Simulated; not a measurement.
**Equation of state of Rb2GeF6 and its gap**

A database entry relaxed whole under r2SCAN (P-3m1):

```
Rb Ge F
1.0
     5.83082    0.00000    0.00000
    -2.91541    5.04964    0.00000
     0.00000    0.00000    4.77404
Rb Ge F
2 1 6
Cartesian
  0.0000 3.3664 3.3383
  2.9154 1.6832 1.4358
  0.0000 0.0000 0.0000
  -1.6200 4.3018 1.0182
  0.0000 1.4958 1.0182
  1.6200 4.3018 1.0182
  4.5355 0.7479 3.7558
  1.2954 0.7479 3.7558
  2.9154 3.5539 3.7558
```

The cell was scaled uniformly, its shape held, and the atoms relaxed at each volume with plane-wave PAW DFT (r2SCAN, 500 eV, 6×6×6 Γ-centred mesh, fermi-dirac occupations of width 0.020 eV; no spin, no spin-orbit coupling). One row is withheld.

| volume (Å³/atom) | energy over the lowest (meV/atom) | pressure (GPa) | gap over mesh and path (eV) |
| --- | --- | --- | --- |
| 14.681 | 6.3 | 2.28 | 7.44 |
| 14.994 | 2.6 | 1.40 | 7.37 |
| 15.306 | ? | ? | ? |
| 15.618 | 0.0 | 0.00 | 7.23 |
| 15.931 | 0.6 | -0.56 | 7.17 |
| 16.243 | 2.2 | -1.02 | 7.11 |
| 16.555 | 4.6 | -1.46 | 7.04 |

**Question.** Fit the pressures of the other rows to the third-order Birch-Murnaghan form.

**Answer.** With f = [(V₀/V)^(2/3) − 1]/2 and P = 3B₀f(1 + 2f)^(5/2)[1 + 3(B₀′ − 4)f/2], least squares gives V₀ = 15.62 Å³ an atom, B₀ = 30.1 GPa and B₀′ = 6.5; the rows miss the fit by 0.02 GPa. The slope of the energies differs from these pressures by less than 0.05 GPa.

**Question.** How does the gap move with volume?

**Answer.** A parabola in ln(V/V₀) through the other rows has the slope dE_g/d ln V = -3.3 eV at V₀, so by B₀ the gap moves by +110 meV a GPa at this fixed shape: it widens under pressure.

**Question.** What does the withheld row hold?

**Answer.** The fit gives 0.65 GPa at 15.306 Å³; the run gave 0.65 GPa and 0.6 meV an atom. Its gap is 7.30 eV, against 7.30 eV from the parabola.

Caveats: the shape of the cell was held, so B₀ is an upper bound where the axes differ in stiffness; 0 K, fixed nuclei; the symmetry was kept, and this need not be the phase that is stable at 0 K; one mesh for all volumes; r2SCAN gaps lie as a rule under measured ones; the slope of the gap can be off by tens of per cent, more where shallow d levels or spin-orbit coupling act on the edges; pressure is positive in compression.

Run times: 8 timed runs behind this (inputs of 9 atoms) took 14 to 27 s of wall time each (median 22 s), on 4 threads of Intel Xeon Platinum 8488C (Sapphire Rapids). Launch command: `dft run input.yaml --threads 4 --pin off --max-ram 10240MiB --backend cpu --events-out ev --progress --plain --runs-dir out`. The hosts were shared, so the times are rough. The program was a development build.
